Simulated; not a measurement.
## Choice of functional: MnRh

```xyz
2
Lattice="3.0275 0.0000 0.0000 0.0000 3.0275 0.0000 0.0000 0.0000 3.0275" Properties=species:S:1:pos:R:3 pbc="T T T"
Mn    0.0000    0.0000    0.0000
Rh    1.5137    1.5137    1.5137
```

Atoms are numbered in the order listed.

The cell is the one relaxed in the Materials Project (mp-417), not relaxed further here; entries there can be hypothetical.

Other magnetic orders may lie lower; this is the state that the run reached.

One fixed cell is solved with several functionals by PAW with the default files, scalar-relativistically. A positive pressure means that the functional wants a larger cell.

The PAW files were made with PBE; their cores are remade for each functional.

Sampling and basis: a Γ-centred 11×11×11 k mesh, Fermi–Dirac smearing of 0.05 eV, cutoff 420 eV, spin-polarised from start moments Mn1 4, Rh2 1 μB.

Cutoffs: PBE 420 eV, LDA 420 eV, PBEsol 420 eV, r²SCAN 500 eV.

(1) Order the settings by the pressure that they give at this fixed cell, lowest first.
A. PBE
B. LDA
C. PBEsol
D. r²SCAN

Results:

(1) B (-14.12 GPa), C (-7.56 GPa), D (-0.80 GPa), A (0.87 GPa).

Time and hardware: 4 timed runs behind this (inputs of 2 atoms) took 17 to 37 s of wall time each, on one thread of AMD EPYC 9R45 (Zen 5) or Arm Neoverse N1. Launch command: `dft run input.yaml --threads 1 --pin off --max-ram 3072MiB --backend cpu --events-out ev --progress --plain --runs-dir out`. The hosts were shared, and the program was a development build.
